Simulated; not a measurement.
# TiAl: a test of stability by relaxation

This session takes TiAl and sets out to break the symmetry and see whether a relaxation comes back.

Computed with an electronic-structure code (DFT LDA, scalar-relativistic, plane waves, PAW, unless a step's input says otherwise).

2 further runs of the same task are left out: 2 set aside as unsound or not needed.

**1. The starting structure**

It takes space group P4/mmm (No. 123, tetragonal). The conventional cell has a = 2.765 Å, b = 2.765 Å, c = 4.004 Å, α = 90.00°, β = 90.00°, γ = 90.00°. Ti (site symmetry 4/mmm) has 4 Ti at 2.77 Å and 8 Al at 2.80 Å as nearest neighbours. Al (site symmetry 4/mmm) is surrounded by 4 Al at 2.77 Å and 8 Ti at 2.80 Å.

As a file:

```cif
data_structure
_symmetry_space_group_name_H-M 'P 1'
_symmetry_Int_Tables_number 1
_cell_length_a 2.7650
_cell_length_b 4.8660
_cell_length_c 4.8660
_cell_angle_alpha 110.745
_cell_angle_beta 90.000
_cell_angle_gamma 90.000
_cell_volume 61.22
loop_
_atom_site_label
_atom_site_type_symbol
_atom_site_fract_x
_atom_site_fract_y
_atom_site_fract_z
_atom_site_occupancy
Ti1 Ti 0.00000 0.50000 0.50000 1
Ti2 Ti 0.00000 0.00000 0.00000 1
Al1 Al 0.50000 0.50000 0.00000 1
Al2 Al 0.50000 0.00000 0.50000 1
```

It is built from the cell relaxed beforehand with the same method (15.31 Å³/atom).

**2. The reference cell**

The cell is repeated 2 times, 4 atoms in all. Reference values: F = -5928.0712 eV; pressure -0.04 GPa; largest force 0.000 eV/Å; gap on the mesh none (metal). It was computed beforehand with the settings of the runs below.

**3. Breaking the symmetry**

A zone-boundary wave of random shape, sigma 0.05 Å. Displacements in the unstrained cell, with the mean shift removed:

```
atom  ux (Å)  uy (Å)  uz (Å)
 Ti1  -0.009   0.005  -0.035
 Ti2   0.009  -0.005   0.035
 Al3  -0.066  -0.009  -0.029
 Al4   0.066   0.009   0.029
```

**4. Single point of the disturbed structure**

Input file input.yaml:

```yaml
crystal:
  lattice:
    - [-2.7650274506, 0.0, 0.0]
    - [0.0, 2.7650274506, 4.004032621]
    - [0.0, 2.7650274506, -4.004032621]
  atoms:
    - { symbol: Ti, position: [1.0033451696, 0.4965837042, 0.5052561911] }
    - { symbol: Ti, position: [0.9966548304, 0.0034162958, -0.0052561911] }
    - { symbol: Al, position: [0.5238647312, 0.4946973622, 0.0020221635] }
    - { symbol: Al, position: [0.4761352688, 0.0053026378, 0.4979778365] }
basis:
  ecutwfc: 420
kpoints:
  mp_grid: { grid: [12, 8, 8] }
hamiltonian:
  xc: lda
scf:
  occupations: { method: gaussian, width: 0.15 }
output:
  forces: true
  stress: true
  eigenvalues: true
```

The run is started by

```
$ dft run input.yaml --threads 1 --pin off --max-ram 2560MiB --backend cpu --events-out ev --progress --plain --runs-dir out
```

Standard output (excerpt; [...] marks lines left out):

```text
Warning: RAYON_NUM_THREADS=1 ignored (pool sized by the plan → 1); use --threads N
[...]
Pseudopotentials: kind: paw
Pseudopotential: Ti, paw, valence charge 12, recommended cutoff 420 eV (normal), Ti.paw
Pseudopotential: Al, paw, valence charge 3, recommended cutoff 420 eV (normal), Al.paw
Functional definition: SPW92
[...]
Crystal: 4 atoms, lattice volume = 61.225 Å³
Basis set: ecut = 420 eV, 1205 PW (Γ)
Bands: 19, of which v1, the nominal top of the filled ones, is band 15 counted from 1 (14 counted from 0)
Symmetry: 2 space group operations
Space group: P-1 (ITA 2), of the structure as read, at distance tolerance 3.9e-5 Å
k-points: 388 of 768
[...]
SCF iter   1: F=—  HF=-5928.034024 eV  |F-HF|=—  |Δ(HF+E_count)|=         —  Δρ=5.59e-3  dr2=2.60e-2  ethr=1.77e-3  ⟨swp⟩=5.3  Hψ=34958  notcnv=0
[...]
SCF iter   6: F=-5928.028317 eV  HF=-5928.028317 eV  |F-HF|=8.37e-9  |Δ(HF+E_count)|=   9.98e-8  Δρ=5.68e-6  dr2=1.90e-8  ethr=3.33e-10  ⟨swp⟩=5.5  Hψ=30371  notcnv=0
[...]
SCF converged after 6 iterations
Free energy (F): -5928.028317 eV
[...]
E sigma→0 (E₀):  -5928.008509 eV
Entropy (-TS):   -0.039617 eV (-9.904 meV/atom)
Fermi energy:    11.471019 eV
[...]
--- Forces (eV/Å), atoms counted from 1 ---
  atom   1  Ti     0.04759197     0.07185663     0.33237660
  atom   2  Ti    -0.04759197    -0.07185663    -0.33237660
  atom   3  Al     0.33449573     0.25533337     0.24026072
  atom   4  Al    -0.33449573    -0.25533337    -0.24026072
[...]
--- Stress (GPa, compression-positive) ---
        0.247900       0.246696       0.190118
        0.246696       0.112974       0.205886
        0.190118       0.205887       0.171817
  P = ⅓ Tr σ = 0.1776 GPa (1.776 kbar)
--- Band table (eV; the first three rows and the last of 388) ---
  k-point 0: bands = ["-44.4259", "-44.3474", "-21.2411", "-21.1359", "-21.0786", "-20.6505", "-20.6478", "-20.5939", "2.2332", "6.4174", "8.5141", "9.4862", "10.2683", "10.4701", "10.5620", "11.1886", "12.8946", "13.3105", "13.7542"]
[...]
```

Wall time 14 s (1 thread of Intel Xeon 6975P-C (Granite Rapids), shared host); peak memory 0.63 GiB.

**5. A further run, with the input changed**

Edit input.yaml of step 4 so:

```diff
@@ -17,6 +17,7 @@
 scf:
-  occupations: { method: gaussian, width: 0.15 }
+  occupations: { method: fixed }
+  max_iter: 50
 output:
   forces: true
+  eigenvalues: true
   stress: true
-  eigenvalues: true
```

The run is started by

```
$ dft run input.yaml --threads 1 --pin off --max-ram 2560MiB --backend cpu --events-out ev --progress --plain --runs-dir out
```

Standard output (excerpt; [...] marks lines left out):

```text
Warning: RAYON_NUM_THREADS=1 ignored (pool sized by the plan → 1); use --threads N
[...]
Pseudopotentials: kind: paw
Pseudopotential: Ti, paw, valence charge 12, recommended cutoff 420 eV (normal), Ti.paw
Pseudopotential: Al, paw, valence charge 3, recommended cutoff 420 eV (normal), Al.paw
Functional definition: SPW92
[...]
Crystal: 4 atoms, lattice volume = 61.225 Å³
Basis set: ecut = 420 eV, 1205 PW (Γ)
Bands: 19, of which v1, the nominal top of the filled ones, is band 15 counted from 1 (14 counted from 0)
Symmetry: 2 space group operations
Space group: P-1 (ITA 2), of the structure as read, at distance tolerance 3.9e-5 Å
k-points: 388 of 768
[...]
SCF iter   1: F=—  HF=-5927.875876 eV  |F-HF|=—  |Δ(HF+E_count)|=         —  Δρ=7.60e-3  dr2=5.24e-2  ethr=1.77e-3  ⟨swp⟩=4.4  Hψ=32177  notcnv=0  defer=280
[...]
SCF iter   8: F=-5927.864815 eV  HF=-5927.864815 eV  |F-HF|=9.60e-9  |Δ(HF+E_count)|=   5.03e-8  Δρ=4.62e-6  dr2=1.43e-8  ethr=3.33e-10  ⟨swp⟩=4.0  Hψ=22878  notcnv=0
[...]
SCF converged after 8 iterations
Free energy (F): -5927.864815 eV
[...]
E sigma→0 (E₀):  -5927.864815 eV
Fermi energy:    12.122113 eV
[...]
--- Forces (eV/Å), atoms counted from 1 ---
  atom   1  Ti     0.02773452     0.07716435     0.17342758
  atom   2  Ti    -0.02773452    -0.07716435    -0.17342758
  atom   3  Al     0.32346042     0.17013858     0.19491156
  atom   4  Al    -0.32346042    -0.17013858    -0.19491156
[...]
--- Stress (GPa, compression-positive) ---
        2.487761       0.226278       0.189770
        0.226278      -0.427677       0.219325
        0.189770       0.219325      -1.269440
  P = ⅓ Tr σ = 0.2635 GPa (2.635 kbar)
--- Band table (eV; the first three rows and the last of 388) ---
  k-point 0: bands = ["-44.3839", "-44.3054", "-21.1838", "-21.0895", "-21.0321", "-20.6331", "-20.5926", "-20.5792", "2.2316", "6.4248", "8.5127", "9.5029", "10.2600", "10.4769", "10.5798", "11.1839", "12.9212", "13.3386", "13.7883"]
[...]
```

It took 15 s on 1 thread of Intel Xeon 6975P-C (Granite Rapids), shared host; peak memory 0.61 GiB.

**6. Checking the result**

This run ends as converged, with warnings (band overlap at count, metallic iterate). Convergence says nothing about whether the input makes sense.

The suspect setting: scf.occupations.method is fixed; scf.occupations.width is missing. The risk: fixed occupations where they can't hold. It still converged here, which does not make the setting sound.

To undo it: set scf.occupations.method to gaussian and scf.occupations.width to 0.15.

```
    run     ending         energy change  pressure (GPa)  gap (eV)  force (eV/Å)  cycles  time
 step 4  converged                     0             0.2      0.00          0.48       6  14 s
altered  converged  +35.9 meV/atom (σ→0)             0.3      0.00          0.41       8  15 s
```

Changing the smearing moves the energy by +35.9 meV/atom (σ→0 values), and the largest force goes from 0.48 to 0.41 eV/Å. Cost: 8 SCF cycles against 6.

**7. Relaxing from there**

Edit input.yaml of step 4 so:

```diff
@@ -22 +22,5 @@
   eigenvalues: true
+relax:
+  adjacent_minimum: "off"
+  f_tol: 0.01
+  max_steps: 80
```

The run is started by

```
$ dft run input.yaml --threads 1 --pin off --max-ram 2560MiB --backend cpu --events-out ev --progress --plain --runs-dir out
```

Standard output (excerpt; [...] marks lines left out):

```text
Warning: output.stress: scf.convergence.dr2_threshold = 1e-7 eV (the SCF's general default) is looser than the 4e-10 eV advised for a printed stress (1e-10 eV for each atom of the cell: 4). What an SCF threshold leaves in a stress goes as its square root, and in the free energy as the [...]
Warning: RAYON_NUM_THREADS=1 ignored (pool sized by the plan → 1); use --threads N
[...]
Pseudopotentials: kind: paw
Pseudopotential: Ti, paw, valence charge 12, recommended cutoff 420 eV (normal), Ti.paw
Pseudopotential: Al, paw, valence charge 3, recommended cutoff 420 eV (normal), Al.paw
Functional definition: SPW92
[...]
Crystal: 4 atoms, lattice volume = 61.225 Å³
Basis set: ecut = 420 eV, 1205 PW (Γ)
Bands: 19, of which v1, the nominal top of the filled ones, is band 15 counted from 1 (14 counted from 0)
Symmetry: 2 space group operations
Space group: P-1 (ITA 2), of the structure as read, at distance tolerance 3.9e-5 Å
k-points: 388 of 768
[...]
  atom   2  Ti     0.00008643     0.00038460     0.00010243
  atom   3  Al    -0.00096337     0.00020675    -0.00060804
  atom   4  Al     0.00096337    -0.00020675     0.00060804
[...]
--- Stress (GPa, compression-positive) ---
        0.162008       0.000001       0.000001
        0.000001      -0.045683       0.000001
        0.000001       0.000001      -0.232631
  P = ⅓ Tr σ = -0.0388 GPa (-0.388 kbar)
--- Band table (eV; the first three rows and the last of 388) ---
  k-point 0: bands = ["-44.4286", "-44.3499", "-21.2421", "-21.1392", "-21.0809", "-20.6505", "-20.6499", "-20.5965", "2.2326", "6.4183", "8.5154", "9.4872", "10.2687", "10.4743", "10.5482", "11.1976", "12.8787", "13.3067", "13.7674"]
[...]
--- Relaxed structure (4 steps of the walk, 4 accepted, 0 SCFs on fresh bases) ---
  F+E_penalty+E_count = -5928.07124705 eV   max|allowed force component| = 9.634e-4 eV/Å
  atoms:
    - { symbol: Ti, position: [0.9999937450356853, 0.5000060102209811, 0.4999965063947] }
    - { symbol: Ti, position: [1.0000062549643147, -6.010220981168846e-6, 3.49360530001566e-6] }
    - { symbol: Al, position: [0.4999310799262902, 0.500000339598349, -1.5850289057400824e-5] }
    - { symbol: Al, position: [0.5000689200737098, -3.395983489418164e-7, 0.5000158502890575] }
```

It took 44 s on 1 thread of Intel Xeon 6975P-C (Granite Rapids), shared host; peak memory 0.66 GiB.

Relaxation path:

| step | energy from step 1 (eV/cell) | largest force component (eV/Å) |
| --- | --- | --- |
| 1 | 0.0000 | 0.3345 |
| 2 | -0.0404 | 0.0779 |
| 3 | -0.0429 | 0.0010 |
| 4 | -0.0429 | 0.0010 |

Step 1 is the start.

**8. Outcome**

```
                                                                  quantity                                        value
                                                   cost of the disturbance                                10.7 meV/atom
                                 end of the relaxation, from the reference                                +0.0 meV/atom
                                                         final space group  P4/mmm (tolerance 0.05 Å; reference P4/mmm)
step 5, run with occupations.method fixed, width left out (against step 4)  converged, 8 SCF cycles; not a sound result
```

The relaxation returns to the undisturbed structure, within 1.5 meV/atom: a sign of a true local minimum against this disturbance.
